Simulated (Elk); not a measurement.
# Rh (Fm-3m) in Elk: a series of runs

Aim: see how the results for Rh move with the level of theory and the settings. Levels: PBE, LDA. Tasks: phonons.

Everything below comes from runs of Elk 11.2.3 (patched build). Logs are shortened: lines on timing, memory, paths and dates and some standing lists are left out, and cuts for length are marked.

## Step 1: The structure

Symmetry: Fm-3m, No. 225, cubic system. The conventional cell has a = 3.796 Å, b = 3.796 Å, c = 3.796 Å, α = 90.00°, β = 90.00°, γ = 90.00°. Rh (site symmetry m-3m) has 12 Rh at 2.68 Å as nearest neighbours.

## Step 2: Phonons, PBE

Contents of elk.in:

```
tasks
  200
  230

xctype
  20

rgkmax
  7.0

gmaxvr
  12.0

lmaxo
  7

nempty
  8

epspot
  1e-07

epsengy
  1e-05

maxscl
  120

stype
  3

swidth
  0.001837466

radkpt
  30

ngridq
  2 2 2

lmaxi
  2

phwrite
  3
  0.0 0.0 0.0
  0.5 0.0 0.0
  0.5 0.5 0.5

sppath
  './'

avec
  0.00000000000 3.58641672562 3.58641672562
  3.58641672562 0.00000000000 3.58641672562
  3.58641672562 3.58641672562 0.00000000000

atoms
  1
  'Rh.in'
  1
  0.0000000000 0.0000000000 0.0000000000   0.000 0.000 0.000

ngridk
  6 6 6
```

Contents of Rh.in:

```
 'Rh'                                       : spsymb
 'rhodium'                                  : spname
  -45.0000                                  : spzn
   187585.2511                              : spmass
  0.298142E-06    2.4200    45.1320    600    : rminsp, rmt, rmaxsp, nrmt
  15                                        : nstsp
   1   0   1   2.00000  T                   : nsp, lsp, ksp, occsp, spcore
   2   0   1   2.00000  T
   2   1   1   2.00000  T
   2   1   2   4.00000  T
   3   0   1   2.00000  T
   3   1   1   2.00000  T
   3   1   2   4.00000  T
   3   2   2   4.00000  T
   3   2   3   6.00000  T
   4   0   1   2.00000  F
   4   1   1   2.00000  F
   4   1   2   4.00000  F
   4   2   2   4.00000  F
   4   2   3   4.00000  F
   5   0   1   1.00000  F
   1                                        : apword
    0.1500   0  F                           : apwe0, apwdm, apwve
   0                                        : nlx
   6                                        : nlorb
   0   2                                    : lorbl, lorbord
    0.1500   0  F                           : lorbe0, lorbdm, lorbve
    0.1500   1  F
   1   2                                    : lorbl, lorbord
    0.1500   0  F                           : lorbe0, lorbdm, lorbve
    0.1500   1  F
   2   2                                    : lorbl, lorbord
    0.1500   0  F                           : lorbe0, lorbdm, lorbve
    0.1500   1  F
   0   2                                    : lorbl, lorbord
    0.1500   0  F                           : lorbe0, lorbdm, lorbve
   -3.0301   0  T
   1   2                                    : lorbl, lorbord
    0.1500   0  F                           : lorbe0, lorbdm, lorbve
   -1.8089   0  T
   2   2                                    : lorbl, lorbord
    0.1500   0  F                           : lorbe0, lorbdm, lorbve
   -0.2190   0  T
```

Potentials or basis: APW+lo light.

The run is started by

```console
$ OMP_NUM_THREADS=2 elk
```

standard output:

```text
┌─────────────────────────────────┐
│ Elk code version 11.2.3 started │
└─────────────────────────────────┘

Info(readinput): the functional depends on the density's gradient
 muffin-tin radial points multiplied by    2.00000
 (not where nrmtscf is given)

┌────────────────────┐
│ Current task : 200 │
└────────────────────┘
Info(phononsc): working on DYN_Q0000_0000_0000_S01_A001_P1.OUT

Info(phononsc): working on DYN_Q0102_0000_0000_S01_A001_P1.OUT

Info(phononsc): working on DYN_Q0102_0102_0000_S01_A001_P1.OUT

Info(phononsc): working on DYN_Q0000_0000_0000_S01_A001_P2.OUT

Info(phononsc): working on DYN_Q0102_0000_0000_S01_A001_P2.OUT

Info(phononsc): working on DYN_Q0102_0102_0000_S01_A001_P2.OUT

Info(phononsc): working on DYN_Q0000_0000_0000_S01_A001_P3.OUT

Info(phononsc): working on DYN_Q0102_0000_0000_S01_A001_P3.OUT

Info(phononsc): working on DYN_Q0102_0102_0000_S01_A001_P3.OUT

Info(dyntask): nothing more to do

┌────────────────────┐
│ Current task : 230 │
└────────────────────┘

Info(writephn): phonon frequencies and eigenvectors written to PHONON.OUT
 for all q-vectors in the phwrite list

┌──────────────────┐
│ Elk code stopped │
└──────────────────┘
```

stdout:

```text
┌─────────────────────────────────┐
│ Elk code version 11.2.3 started │
└─────────────────────────────────┘

Info(readinput): the functional depends on the density's gradient
 muffin-tin radial points multiplied by    2.00000
 (not where nrmtscf is given)

┌────────────────────┐
│ Current task : 200 │
└────────────────────┘
Info(phononsc): working on DYN_Q0000_0000_0000_S01_A001_P1.OUT

Info(phononsc): working on DYN_Q0102_0000_0000_S01_A001_P1.OUT

Info(phononsc): working on DYN_Q0102_0102_0000_S01_A001_P1.OUT

Info(phononsc): working on DYN_Q0000_0000_0000_S01_A001_P2.OUT

Info(phononsc): working on DYN_Q0102_0000_0000_S01_A001_P2.OUT

Info(phononsc): working on DYN_Q0102_0102_0000_S01_A001_P2.OUT

Info(phononsc): working on DYN_Q0000_0000_0000_S01_A001_P3.OUT

Info(phononsc): working on DYN_Q0102_0000_0000_S01_A001_P3.OUT

Info(phononsc): working on DYN_Q0102_0102_0000_S01_A001_P3.OUT

Info(dyntask): nothing more to do

┌────────────────────┐
│ Current task : 230 │
└────────────────────┘

Info(writephn): phonon frequencies and eigenvectors written to PHONON.OUT
 for all q-vectors in the phwrite list

┌──────────────────┐
│ Elk code stopped │
└──────────────────┘
```

DYN_Q0000_0000_0000_S01_A001_P1.OUT:

```text
0.000000000       0.000000000     : is =    1, ia =    1, ip =    1
   0.000000000       0.000000000     : is =    1, ia =    1, ip =    2
   0.000000000       0.000000000     : is =    1, ia =    1, ip =    3
```

It took 5.3 min on 2 threads of Arm Neoverse V1, shared host; peak memory 0.08 GiB.

What came out:

| Property | Result |
| --- | --- |
| Highest phonon frequency | 267 cm⁻¹ |

Phonon frequencies in cm⁻¹ (negative: imaginary):
```
              q point  frequencies
(0.000, 0.000, 0.000)        0 0 0
(0.500, 0.000, 0.000)  132 132 267
(0.500, 0.500, 0.500)  132 132 267
```

Caveat: the basis is light, so values aren't converged; the k mesh of the displaced cells comes from radkpt, not ngridk, and is coarse.

## Step 3: Phonons, LDA

elk.in, as its differences from that of step 2:

```diff
@@ -1,3 +1,4 @@
 tasks
-  200
+  0
+  205
   230
@@ -5,3 +6,3 @@
 xctype
-  20
+  3
 
@@ -33,5 +34,2 @@
   0.001837466
-
-radkpt
-  30
```

Rh.in is that of step 2.

Potentials or basis: APW+lo light.

The run is started by

```console
$ OMP_NUM_THREADS=2 elk
```

INFO.OUT:

```text
┌─────────────────────────┐
│ Elk code version 11.2.3 │
└─────────────────────────┘

All units are atomic (Hartree, Bohr, etc.)

┌─────────────────────────────────────────────────┐
│ Ground-state run starting from atomic densities │
└─────────────────────────────────────────────────┘

Lattice vectors :
   0.000000000       3.586416726       3.586416726
   3.586416726       0.000000000       3.586416726
   3.586416726       3.586416726       0.000000000

Reciprocal lattice vectors :
 -0.8759697754      0.8759697754      0.8759697754
  0.8759697754     -0.8759697754      0.8759697754
  0.8759697754      0.8759697754     -0.8759697754

Unit cell volume      :    92.25974489
[... 204 lines left out ...]
 core                        :    28.00000000
 valence                     :    17.00000000
 interstitial                :    1.388833660
 muffin-tins (core leakage)
  species : 1 (Rh)
   atom 1                    :    43.61116634     ( -0.5152812466E-05)
 total in muffin-tins        :    43.61116634
 total calculated charge     :    44.99944277
 total charge                :    45.00000000
 error                       :   0.5572325149E-03

RMS change in Kohn-Sham potential (target) :   0.7569304332E-08 (  0.1000000000E-06)
Absolute change in total energy (target)   :   0.3013114110E-05 (  0.1000000000E-04)

Convergence targets achieved

┌──────────────────┐
│ Loop number : 17 │
└──────────────────┘

Energies :
 Fermi                       :     0.39381905728499
 sum of occupied eigenvalues :     -2851.3491158098
 electron kinetic            :      4981.5168480686
 core electron kinetic       :      4829.5508613410
 Coulomb                     :     -9627.8707628371
 Coulomb potential           :     -7654.7671247586
 nuclear-nuclear             :     -647.18815435699
 electron-nuclear            :     -10329.057157022
 Madelung                    :     -5800.4872004578
 xc potential                :     -178.09883911980
 exchange                    :     -130.08724072037
 correlation                 :     -4.2495367352077
 electron entropic           :    -0.54937079469043E-03
 total energy                :     -4780.6912415949
[... 9 lines left out ...]
Charges :
 core                        :    28.00000000
 valence                     :    17.00000000
 interstitial                :    1.388833657
 muffin-tins (core leakage)
  species : 1 (Rh)
   atom 1                    :    43.61116634     ( -0.5152812843E-05)
 total in muffin-tins        :    43.61116634
 total calculated charge     :    44.99944277
 total charge                :    45.00000000
 error                       :   0.5572325171E-03

┌──────────────────────────────┐
│ Self-consistent loop stopped │
└──────────────────────────────┘

Wrote STATE.OUT
```

DYN_Q0000_0000_0000_S01_A001_P1.OUT:

```text
-0.1744080369E-02  0.3795253508E-09 : is =    1, ia =    1, ip =    1
  0.3695032907E-04  0.2133214103E-09 : is =    1, ia =    1, ip =    2
 -0.8636796907E-05  0.2147415406E-08 : is =    1, ia =    1, ip =    3
```

Run time: 3.7 min. Hardware: 2 threads of Arm Neoverse V2, shared host; peak memory 0.09 GiB.

Results:

```
Free energy                          : -130089.2359 eV
Band gap on the k mesh               : none (metal or under the smearing width)
Density of states at the Fermi level : 1.89 states/eV per cell
```

Caveat: the k mesh is coarse (spacing up to 0.48 Å⁻¹), so the values aren't converged; phonons of these runs are uncertain; the basis is light, so values aren't converged; this program's response values are known to be off in such a case and aren't listed.
